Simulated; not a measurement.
# ZnS with Na replacing Zn: Gradients around a point defect

Defect: Na replacing Zn, cell charge -1, 24 atoms; a supercell of ZnS (space group P6_3mc) built from a structure deposited in the COD, with the ions relaxed around the defect (PBE).

Space group P31m (No. 157); a = 6.6211, c = 12.5200 Å, γ = 120.00°.

| site | Wyckoff | site symmetry | x | y | z |
| --- | --- | --- | --- | --- | --- |
| Na | 1a | 3.m | 0.0000 | 0.0000 | 0.0009 |
| Zn2 | 2b | 3.. | 0.3333 | 0.6667 | 0.9961 |
| Zn4 | 1a | 3.m | 0.0000 | 0.0000 | 0.5014 |
| Zn5 | 2b | 3.. | 0.3333 | 0.6667 | 0.5004 |
| Zn7 | 3c | ..m | 0.3351 | 0.3351 | 0.2512 |
| Zn10 | 3c | ..m | 0.3383 | 0.0000 | 0.7509 |
| S13 | 1a | 3.m | 0.0000 | 0.0000 | 0.2049 |
| S14 | 2b | 3.. | 0.3333 | 0.6667 | 0.1870 |
| S16 | 1a | 3.m | 0.0000 | 0.0000 | 0.6881 |
| S17 | 2b | 3.. | 0.3333 | 0.6667 | 0.6838 |
| S19 | 3c | ..m | 0.3351 | 0.3351 | 0.4393 |
| S22 | 3c | ..m | 0.3600 | 0.0000 | 0.9320 |

One atom of each set is listed.

Level of theory: DFT, PBE, plane waves and PAW, scalar-relativistic, 420 eV cutoff, Γ-centred 3×3×2 k-points, Fermi–Dirac smearing 0.01 eV, cell charge -1.

Conventions: |V_zz| ≥ |V_yy| ≥ |V_xx|, η = (V_xx − V_yy)/V_zz, C_Q = eQV_zz/h.

Moments used: Q(23Na) = 104.0 mb; Q(33S) = -69.40 mb; Q(67Zn) = 122.0 mb.

The last gradient column comes from a run on the pure host: its own cell of 8 atoms at the same lattice, PBE, 10×10×3 k-points, ions relaxed with PBE. Small differences can come from the two k-meshes.

**Question.** What gradients do the nuclei at and around the defect feel?

**Answer.** The run is not spin-polarised.

```tsv
site	atoms alike	distance (Å)	to the next image (Å)	V_zz (10²¹ V/m²)	η	C_Q (MHz)	V_zz (η) in the pure host
Na	1	0.00	6.62	0.093	0.00	0.234	Zn 0.15 (0.00)
S22	3	2.54	4.32	-9.15	0.42	15.4	0.18 (0.00)
S13	1	2.55	7.10	-9.82	0.00	16.5	0.11 (0.00)
Zn2	2	3.82	3.82	3.61	0.00	10.6	0.15 (0.00)
Zn7	3	3.84	5.40	-1.70	0.18	-5.00	-0.007 (0.00)
Zn10	3	3.85	5.38	-2.71	0.14	-8.01	-0.007 (0.00)
S16	1	3.92	7.69	0.55	0.00	-0.924	0.11 (0.00)
S14	2	4.48	4.48	-0.52	0.00	0.865	0.11 (0.00)
S17	2	5.51	5.51	0.20	0.00	-0.331	0.11 (0.00)
S19	3	5.92	7.04	-1.30	0.19	2.19	0.18 (0.00)
Zn5	2	7.33	7.33	-0.83	0.00	-2.46	0.15 (0.00)
```

The nearest sites are listed, then the nearest (where missing) and the farthest of each element: 11 of 12 sites, with |V_zz| up to 0.56 on the others.

Against the pure host, among the host's own atoms, the gradient tensor moves most on S13 at 2.55 Å, by 9.93 along its most changed direction (V_zz from 0.11 to -9.82); on Zn5, the farthest listed (7.33 Å), it moves by 0.98. On S22 the largest value lies along another axis than in the host, so the two V_zz can't be compared directly. On S13, S14, S19 and Zn5 the defect's part outweighs the host's, and V_zz turns sign along the same axis.

The impurity has 4 S at 2.54–2.55 Å.

The defect repeats with the cell of 24 atoms, so it feels its images. Zn2, S14, S17 and Zn5 lie about as near to a second image as to the first, so V_zz and η there (zeros too) aren't those beside a lone defect. The relaxation keeps the site symmetry 3m of the start, so the impurity can move only along its axis; a start off the site could end lower. A uniform background compensates the cell's charge.

Run times: of two timed runs behind this (inputs of 8 to 24 atoms), the shorter took 65 s of wall time and the longer 1.7 min, on one thread of Arm Neoverse N1 or Intel Xeon Platinum 8259CL (Skylake/Cascade Lake). Launch command: `dft run input.yaml --threads 1 --pin off --max-ram 3072MiB --backend cpu --events-out ev --progress --plain --runs-dir out`. The machines were shared, so the times are rough. The program was a development build.
